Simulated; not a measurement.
V3Ge: input and output of an SCF run

System: V3Ge, a measured crystal structure (space group Pm-3n); the cell holds 8 atoms. Source: COD entry 7222912; it may be a high-temperature, high-pressure or metastable form.

These are results of DFT, PBE, PAW, plane waves, scalar-relativistic, not measurements.

Input file:

```yaml
crystal:
  lattice:
    - [4.78, 0.0, 0.0]
    - [0.0, 4.78, 0.0]
    - [0.0, 0.0, 4.78]
  atoms:
    - { symbol: V, position: [0.25, 0.0, 0.5], spin: 2.0, spin_axis: [0.0, 0.0, 2.0] }
    - { symbol: V, position: [0.5, 0.75, 0.0], spin: 2.0, spin_axis: [0.0, 0.0, 2.0] }
    - { symbol: V, position: [0.75, 0.0, 0.5], spin: 2.0, spin_axis: [0.0, 0.0, -2.0] }
    - { symbol: V, position: [0.5, 0.25, 0.0], spin: 2.0, spin_axis: [0.0, 0.0, -2.0] }
    - { symbol: V, position: [0.0, 0.5, 0.75], spin: 2.0, spin_axis: [0.0, 0.0, 2.0] }
    - { symbol: V, position: [0.0, 0.5, 0.25], spin: 2.0, spin_axis: [0.0, 0.0, -2.0] }
    - { symbol: Ge, position: [0.0, 0.0, 0.0] }
    - { symbol: Ge, position: [0.5, 0.5, 0.5] }
hamiltonian:
  xc: pbe
  pseudopotentials: { kind: paw }
  noncollinear_xc: multicollinear
basis:
  ecutwfc: 420
kpoints:
  mp_grid: { grid: [3, 3, 3] }
scf:
  occupations: { method: gaussian, width: 0.05 }
  lower_state_search: "off"
  max_iter: 150
output:
  forces: true
  stress: true
magnetization:
  noncollinear: true
```

Launched as:
```sh
dft run input.yaml --threads 4 --pin off --max-ram 9216MiB --backend cpu --events-out ev --progress --plain --runs-dir out
```

What the program printed (shortened):

```
Pseudopotentials: kind: paw
Pseudopotential: V, paw, valence charge 13, recommended cutoff 420 eV (normal), V.paw
Pseudopotential: Ge, paw, valence charge 14, recommended cutoff 420 eV (normal), Ge.paw
Functional definition: PBE
Crystal: 8 atoms, lattice volume = 109.215 Å³
Basis set: ecut = 420 eV, 2103 PW (Γ), exchange–correlation on 64×64×64 points (8 copies of the dense FFT grid, shifted against one another)
Bands: 128, of which v1, the nominal top of the filled ones, is band 106 counted from 1 (105 counted from 0)
Symmetry: 12 space group operations + 12 with time reversal
Moments: of one size on atoms that these operations exchange, one fixing the others by the rotation that the starting moments gave each, and all in one plane where the starting moments lie in one or along one axis (crystal.symmetry.detect: false holds none)
k-points: 6 of 27
Non-local potential: V, projectors of the file, l = 0: 3, l = 1: 2, l = 2: 3, l = 3: 1
Non-local potential: Ge, projectors of the file, l = 0: 2, l = 1: 2, l = 2: 3, l = 3: 1
Initial density: superposition of atomic densities (chi_scale 0.1, normalization cell)
Starting moments: Σ|m| = 12 μB on 6 of 8 sites
Starting magnetic order: antiferromagnet; an inversion exchanges its spin sublattices: spin-degenerate at every k-point
Initial wavefunctions: pseudopotential atomic-orbital guess
Functional: x = pbe(κ = 0.804, μ = 0.2195149727645171), c = pbe(β = 0.06672455060314922)
iter 1 solved again at ethr=3.05e-3 eV; its pass at ethr=3.10e-3 eV (dr2=3.24e0 eV) is discarded
SCF iter   1: F=—  HF=-26066.335808 eV  |F-HF|=—  |Δ(HF+E_count)|=         —  Δρ=1.42e-1  dr2=3.30e0  dr2_m=5.05e0  ethr=3.05e-3  |M|=5.83e-16 ∫|m|=6.89e0 μB  |m|>n=0.0e0 m-floor=3.1e-5 τ_xc=0.0e0  β_m=0.30  ⟨swp⟩=1.3  Hψ=3330  notcnv=0
preconditioner: auto → Kerker (q_TF=auto, 2.715 Å⁻¹)  [metal: Δε(μ)=0.006 eV  Ē_g=11.257 eV  σ=0.050 eV  W_gap=0.06  n_scr=32 (ndim 8)  ℏωp=27.1 eV  f_vac=0.000  D(μ)=16.76/eV (n_scr^D=256)]
spin=Noncollinear: Kerker preconditioning applied to the charge; magnetization (m_x, m_y, m_z) channels mix plain (no charge-response kernel on spin).
SCF iter   2: F=—  HF=-26066.335162 eV  |F-HF|=—  |Δ(HF+E_count)|=   6.46e-4  Δρ=1.07e-1  dr2=1.45e0  dr2_m=2.88e0  ethr=3.05e-3  |M|=3.78e-16 ∫|m|=6.53e0 μB  |m|>n=0.0e0 m-floor=3.1e-5 τ_xc=0.0e0  β_m=0.30  ⟨swp⟩=3.0  Hψ=1216  notcnv=0
SCF iter   3: F=—  HF=-26066.353065 eV  |F-HF|=—  |Δ(HF+E_count)|=   1.79e-2  Δρ=7.81e-2  dr2=3.16e-1  dr2_m=1.53e0  ethr=1.37e-3  |M|=3.98e-17 ∫|m|=6.34e0 μB  |m|>n=0.0e0 m-floor=3.1e-5 τ_xc=0.0e0  β_m=0.30  ⟨swp⟩=4.0  Hψ=1710  notcnv=0  defer=4
SCF iter   4: F=—  HF=-26066.512751 eV  |F-HF|=—  |Δ(HF+E_count)|=   1.60e-1  Δρ=6.94e-2  dr2=4.79e-2  dr2_m=1.21e0  ethr=2.98e-4  |M|=6.45e-17 ∫|m|=5.72e0 μB  |m|>n=0.0e0 m-floor=3.1e-5 τ_xc=0.0e0  β_m=0.30  ⟨swp⟩=2.3  Hψ=1458  notcnv=0  defer=76
SCF iter   5: F=—  HF=-26066.643084 eV  |F-HF|=—  |Δ(HF+E_count)|=   1.30e-1  Δρ=5.62e-2  dr2=4.70e-3  dr2_m=7.89e-1  ethr=4.52e-5  |M|=1.66e-16 ∫|m|=5.38e0 μB  |m|>n=0.0e0 m-floor=3.1e-5 τ_xc=0.0e0  β_m=0.30  ⟨swp⟩=2.2  Hψ=1239  notcnv=0  defer=76
SCF iter   6: F=—  HF=-26066.743147 eV  |F-HF|=—  |Δ(HF+E_count)|=   1.00e-1  Δρ=4.60e-2  dr2=7.88e-3  dr2_m=5.29e-1  ethr=4.43e-6  |M|=1.45e-17 ∫|m|=5.08e0 μB  |m|>n=0.0e0 m-floor=3.1e-5 τ_xc=0.0e0  β_m=0.30  ⟨swp⟩=2.2  Hψ=1389  notcnv=0  defer=76
SCF iter   7: F=—  HF=-26066.809168 eV  |F-HF|=—  |Δ(HF+E_count)|=   6.60e-2  Δρ=4.09e-2  dr2=2.63e-3  dr2_m=4.19e-1  ethr=4.43e-6  |M|=2.96e-16 ∫|m|=4.70e0 μB  |m|>n=0.0e0 m-floor=3.1e-5 τ_xc=0.0e0  β_m=0.30  ⟨swp⟩=2.0  Hψ=1384  notcnv=0  defer=76
SCF iter   8: F=—  HF=-26066.863358 eV  |F-HF|=—  |Δ(HF+E_count)|=   5.42e-2  Δρ=3.57e-2  dr2=4.16e-3  dr2_m=3.19e-1  ethr=2.48e-6  |M|=1.45e-16 ∫|m|=4.38e0 μB  |m|>n=0.0e0 m-floor=3.1e-5 τ_xc=0.0e0  β_m=0.30  ⟨swp⟩=2.0  Hψ=1186  notcnv=0  defer=76
[... 3 iterations left out ...]
SCF iter  12: F=—  HF=-26067.043974 eV  |F-HF|=—  |Δ(HF+E_count)|=   7.83e-2  Δρ=1.67e-2  dr2=1.10e-3  dr2_m=6.99e-2  ethr=2.31e-7  |M|=1.33e-16 ∫|m|=2.66e0 μB  |m|>n=0.0e0 m-floor=3.1e-5 τ_xc=0.0e0  β_m=0.51  ⟨swp⟩=4.0  Hψ=1782  notcnv=0  defer=76
SCF iter  13: F=—  HF=-26067.119119 eV  |F-HF|=—  |Δ(HF+E_count)|=   7.51e-2  Δρ=5.40e-3  dr2=6.04e-4  dr2_m=7.29e-3  ethr=2.31e-7  |M|=2.83e-17 ∫|m|=1.13e0 μB  |m|>n=0.0e0 m-floor=3.1e-5 τ_xc=0.0e0  β_m=0.84  ⟨swp⟩=3.7  Hψ=1869  notcnv=0  defer=76
SCF iter  14: F=—  HF=-26067.135396 eV  |F-HF|=—  |Δ(HF+E_count)|=   1.63e-2  Δρ=1.11e-3  dr2=1.80e-4  dr2_m=3.06e-4  ethr=2.31e-7  |M|=8.54e-18 ∫|m|=2.42e-1 μB  |m|>n=0.0e0 m-floor=3.1e-5 τ_xc=0.0e0  β_m=0.92  ⟨swp⟩=3.5  Hψ=1786  notcnv=0  defer=76
SCF iter  15: F=—  HF=-26067.136318 eV  |F-HF|=—  |Δ(HF+E_count)|=   9.22e-4  Δρ=4.79e-4  dr2=1.79e-4  dr2_m=5.75e-5  ethr=1.70e-7  |M|=5.20e-18 ∫|m|=8.48e-2 μB  |m|>n=0.0e0 m-floor=3.1e-5 τ_xc=0.0e0  β_m=0.89  ⟨swp⟩=3.0  Hψ=1422  notcnv=0  defer=76
SCF iter  16: F=—  HF=-26067.136390 eV  |F-HF|=—  |Δ(HF+E_count)|=   7.20e-5  Δρ=2.09e-4  dr2=3.60e-5  dr2_m=1.10e-5  ethr=1.69e-7  |M|=1.13e-18 ∫|m|=2.60e-2 μB  |m|>n=0.0e0 m-floor=3.1e-5 τ_xc=0.0e0  β_m=0.95  ⟨swp⟩=2.2  Hψ=1272  notcnv=0  defer=76
SCF iter  17: F=—  HF=-26067.136545 eV  |F-HF|=—  |Δ(HF+E_count)|=   1.54e-4  Δρ=5.95e-5  dr2=2.83e-6  dr2_m=8.87e-7  ethr=3.39e-8  |M|=1.59e-19 ∫|m|=4.20e-3 μB  |m|>n=0.0e0 m-floor=3.1e-5 τ_xc=0.0e0  β_m=0.93  ⟨swp⟩=2.0  Hψ=1320  notcnv=0  defer=76
SCF iter  18: F=—  HF=-26067.136546 eV  |F-HF|=—  |Δ(HF+E_count)|=   1.80e-6  Δρ=1.86e-5  dr2=1.34e-7  dr2_m=8.63e-8  ethr=2.67e-9  |M|=3.39e-20 ∫|m|=1.18e-3 μB  |m|>n=0.0e0 m-floor=3.1e-5 τ_xc=0.0e0  β_m=0.83  ⟨swp⟩=2.0  Hψ=1348  notcnv=0  defer=76
iter 19 did not close the SCF: its close was put off for a magnetic moment that had not settled (scf_convergence_deferred on its scf_iter line)
SCF iter  19: F=-26067.136546 eV  HF=-26067.136546 eV  |F-HF|=1.91e-8  |Δ(HF+E_count)|=   6.33e-8  Δρ=7.92e-6  dr2=8.96e-9  dr2_m=1.57e-8  ethr=9.43e-11  |M|=1.18e-21 ∫|m|=4.61e-4 μB  |m|>n=0.0e0 m-floor=3.1e-5 τ_xc=0.0e0  β_m=0.90  ⟨swp⟩=4.0  Hψ=2312  notcnv=0
iter 20 did not close the SCF: its close was put off for a magnetic moment that had not settled (scf_convergence_deferred on its scf_iter line)
SCF iter  20: F=-26067.136546 eV  HF=-26067.136546 eV  |F-HF|=1.90e-9  |Δ(HF+E_count)|=   4.27e-8  Δρ=2.83e-6  dr2=2.00e-9  dr2_m=2.00e-9  ethr=8.45e-12  |M|=2.31e-21 ∫|m|=1.86e-4 μB  |m|>n=0.0e0 m-floor=3.1e-5 τ_xc=0.0e0  β_m=0.95  ⟨swp⟩=1.0  Hψ=2136  notcnv=0
iter 21 did not close the SCF: its close was put off for a magnetic moment that had not settled (scf_convergence_deferred on its scf_iter line)
SCF iter  21: F=-26067.136546 eV  HF=-26067.136546 eV  |F-HF|=1.93e-10  |Δ(HF+E_count)|=   5.74e-9  Δρ=7.65e-7  dr2=7.53e-11  dr2_m=1.46e-10  ethr=1.89e-12  |M|=1.97e-21 ∫|m|=6.05e-5 μB  |m|>n=0.0e0 m-floor=3.1e-5 τ_xc=0.0e0  β_m=0.98  ⟨swp⟩=1.0  Hψ=2141  notcnv=0
SCF iter  22: F=-26067.136546 eV  HF=-26067.136546 eV  |F-HF|=1.82e-11  |Δ(HF+E_count)|=  4.51e-10  Δρ=2.56e-7  dr2=2.34e-11  dr2_m=1.64e-11  ethr=1.00e-12  |M|=3.57e-22 ∫|m|=2.13e-5 μB  |m|>n=0.0e0 m-floor=3.1e-5 τ_xc=0.0e0  ⟨swp⟩=1.0  Hψ=1692  notcnv=0
WARN: the starting moments were not kept: the SCF closed with an absolute magnetisation of 2.1e-5 μB, where they sum to 12 μB in size (6 sites). That is at most 0.1 of that sum. Measured as dr2_m measures the in/out step, that magnetisation stands 3.7e-11 eV from none, at or under the dr2_threshold of 1.0e-7 eV: it is no larger than a step whose dr2_m would equal this threshold. The system may hold no moment; this SCF shows only that its start led to no more than that. [...]
SCF 1 converged in 22 iterations: F = -26067.136546 eV  dr2 = 2.34e-11
  greatest PAW one-centre occupation: 1.000 electrons in one spin orbital (limit 2), on the V atom at site 4 (counted from 0), in its partial waves of l = 0
SCF converged after 22 iterations
Stability not checked: this state was not tested for a lower state beside it, because this non-collinear magnet's GGA is evaluated by the locally collinear projection, under which the energy is not smooth in the magnetisation (locally_collinear_gga; see scf.lower_state_search)
Magnetization: |M| = 0.0000 μB,  M = (+0.0000, +0.0000, +0.0000) μB
Absolute magnetization: 0.0000 μB (∫|m|, with the PAW one-centre terms)
Moment direction: held on its axis by an average over the rotations of spin about it
  site 0: m = (+0.0000, +0.0000, +0.0000) μB, |m| = 0.0000 μB  (R = 0.99 Å)
  site 1: m = (+0.0000, +0.0000, +0.0000) μB, |m| = 0.0000 μB  (R = 0.99 Å)
  site 2: m = (+0.0000, +0.0000, -0.0000) μB, |m| = 0.0000 μB  (R = 0.99 Å)
  site 3: m = (+0.0000, +0.0000, -0.0000) μB, |m| = 0.0000 μB  (R = 0.99 Å)
  site 4: m = (+0.0000, +0.0000, +0.0000) μB, |m| = 0.0000 μB  (R = 0.99 Å)
  site 5: m = (+0.0000, +0.0000, -0.0000) μB, |m| = 0.0000 μB  (R = 0.99 Å)
  site 6: m = (+0.0000, +0.0000, -0.0000) μB, |m| = 0.0000 μB  (R = 1.10 Å)
  site 7: m = (+0.0000, +0.0000, -0.0000) μB, |m| = 0.0000 μB  (R = 1.10 Å)
Free energy (F): -26067.136546 eV
Harris-Foulkes:  -26067.136546 eV  (|F-HF|=1.82e-11)
Internal energy: -26067.102219 eV  (E = F + TS)
E sigma→0 (E₀):  -26067.119383 eV
Entropy (-TS):   -0.034327 eV (-4.291 meV/atom)
Fermi energy:    16.202115 eV
--- Per-component energies (eV) ---
  E_band       = -972.297245
  E_kinetic    = 2247.698362
  E_local      = -9209.906522  (includes V_loc(G=0)·N_el)
  E_nonlocal   = 568.221915
  E_hartree    = 4185.123232
  E_xc         = -937.154176
  E_vxc        = -1126.244497  (∫ρ·V_xc dr)
  E_paw        = -10721.871558  (= ΣΔE_a)
  E_vpaw       = -1822.314713  (= ΣTr[D̂ρ^β])
  E_aug_tail   = 0.001997  (compensation charges beyond the density's cutoff)
  E_ewald      = -12199.215468
  E_smearing   = -0.034327  (= −TS)
  E_closure    = -0.000000  (closes the sum)
  Σ components = -26067.136546   (vs F -26067.136546, Δ=0.00e0)
--- Forces (eV/Å), atoms counted from 1 ---
  atom   1  V      0.00000000    -0.00000012     0.00000012
  atom   2  V     -0.00000012     0.00000000    -0.00000012
  atom   3  V     -0.00000000     0.00000012    -0.00000012
  atom   4  V      0.00000012     0.00000000     0.00000012
  atom   5  V      0.00000012     0.00000012     0.00000000
  atom   6  V     -0.00000012    -0.00000012    -0.00000000
  atom   7  Ge     0.00000000    -0.00000000     0.00000000
  atom   8  Ge     0.00000000     0.00000000     0.00000000
  max |Σ_I F_I| component: 2.31e-17 eV/Å
--- Stress (GPa, compression-positive) ---
       -2.423023       0.000001       0.000001
        0.000001      -2.423023      -0.000001
        0.000001      -0.000001      -2.423023
  P = ⅓ Tr σ = -2.4230 GPa (-24.230 kbar)
```

A small moment in a metal is sensitive to the mesh and the smearing. The mesh is too coarse to rank close states of a metal with certainty: differences of some tens of meV/atom may change, at times in sign. The program warns that the starting moments weren't kept.

The run took 11 s on 4 threads of Intel(R) Xeon(R) Platinum 8259CL CPU @ 2.50GHz (Skylake/Cascade Lake), with other jobs on the host, peak memory 0.97 GiB.
